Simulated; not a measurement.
DMSO on the (111) surface of Ge, space group Fd-3m (No. 227) (top face towards +c; held atoms: 1, 2, 3, 4, 5, 6, 7, 8), one molecule per 56.3 Å². Starting structure (upright, lowest atom H over a top Ge site; the molecule's atoms stand last):

```yaml
crystal:
  lattice:
    - [8.06015, 0.00000, 0.00000]
    - [-4.03007, 6.98029, 0.00000]
    - [0.00000, 0.00000, 26.81908]
  atoms:
    - { symbol: Ge, position: [0.66667, 0.33333, 0.29830] }
    - { symbol: Ge, position: [0.66667, 0.83333, 0.29830] }
    - { symbol: Ge, position: [0.16667, 0.33333, 0.29830] }
    - { symbol: Ge, position: [0.16667, 0.83333, 0.29830] }
    - { symbol: Ge, position: [0.50000, 0.50000, 0.32897] }
    - { symbol: Ge, position: [0.50000, 0.00000, 0.32897] }
    - { symbol: Ge, position: [0.00000, 0.50000, 0.32897] }
    - { symbol: Ge, position: [0.00000, 0.00000, 0.32897] }
    - { symbol: Ge, position: [0.00000, 0.50000, 0.42562] }
    - { symbol: Ge, position: [0.00000, 0.00000, 0.42562] }
    - { symbol: Ge, position: [0.50000, 0.50000, 0.42562] }
    - { symbol: Ge, position: [0.50000, 0.00000, 0.42562] }
    - { symbol: Ge, position: [0.83333, 0.66667, 0.45466] }
    - { symbol: Ge, position: [0.83333, 0.16667, 0.45466] }
    - { symbol: Ge, position: [0.33333, 0.66667, 0.45466] }
    - { symbol: Ge, position: [0.33333, 0.16667, 0.45466] }
    - { symbol: C, position: [0.81444, 0.73002, 0.69120] }
    - { symbol: S, position: [0.82552, 0.59841, 0.63822] }
    - { symbol: C, position: [0.81444, 0.73002, 0.58525] }
    - { symbol: O, position: [0.03250, 0.64223, 0.63822] }
    - { symbol: H, position: [0.83333, 0.66667, 0.72596] }
    - { symbol: H, position: [0.67295, 0.72193, 0.69202] }
    - { symbol: H, position: [0.92941, 0.88222, 0.68856] }
    - { symbol: H, position: [0.92941, 0.88222, 0.58789] }
    - { symbol: H, position: [0.83333, 0.66667, 0.55049] }
    - { symbol: H, position: [0.67295, 0.72193, 0.58443] }
```

These are results of DFT PBE+D3(BJ), scalar-relativistic, plane waves, PAW, not measurements. Plane waves to 420 eV, a k mesh through Γ of 3×3×1 on the computed 26-atom cell and Gaussian smearing (0.10 eV); no spin polarisation. The cell repeats along c with a dipole correction in the vacuum.

E_ads is per molecule, from the clean relaxed slab and the free relaxed molecule; negative means bound; no zero-point or thermal terms, forces under 0.04 eV/Å, and the free molecule is spin-polarised where open-shell. Heights count from the highest slab atom.

Q: What does it relax to?

A: E_ads = -0.80 eV; the molecule stays whole. Final structure after 55 steps:

```xyz
26
Lattice="8.0601 0.0000 0.0000 -4.0301 6.9803 0.0000 0.0000 0.0000 26.8191" Properties=species:S:1:pos:R:3 pbc="T T T"
Ge    4.0301    2.3268    8.0000
Ge    2.0150    5.8169    8.0000
Ge    0.0000    2.3268    8.0000
Ge   -2.0150    5.8169    8.0000
Ge    2.0150    3.4901    8.8226
Ge    4.0301    0.0000    8.8226
Ge   -2.0150    3.4901    8.8226
Ge    0.0000    0.0000    8.8226
Ge   -1.8502    4.6229   11.0934
Ge    0.0012    1.3325   11.0761
Ge    1.9148    4.7150   11.0422
Ge    4.0365    1.4243   10.9465
Ge    4.0907    5.8462   11.4846
Ge    6.0378    2.3385   12.1248
Ge    0.0040    6.0522   11.9361
Ge    2.0276    2.4018   12.0479
C     2.8559    4.1022   15.6057
S     2.6994    5.3756   14.3341
C     2.4616    6.8164   15.3999
O     4.1196    5.5319   13.7750
H     3.0372    3.1662   15.0636
H     1.9097    4.0387   16.1578
H     3.6967    4.3495   16.2651
H     3.3122    6.9116   16.0858
H     2.4030    7.6805   14.7231
H     1.5121    6.7018   15.9381
```

Each end is the local minimum that its start leads to.

Wall times, where recorded: PBE+D3(BJ) cell relaxation (2 atoms), 4.9 s; PBE+D3(BJ) single point (3 runs, 10 to 26 atoms), 3.7 to 15 s each; PBE+D3(BJ) relaxation (4 runs, 16 to 26 atoms), 39 s to 19 min each. They ran on 4 threads of various Arm Neoverse and Intel Xeon processors. Launch command of the longest: `dft run input.yaml --threads 4 --pin off --max-ram 10240MiB --backend cpu --events-out ev --progress --plain --runs-dir out`. This isn't a like-for-like benchmark. The hosts were shared, so the times are rough. The program was a development build.
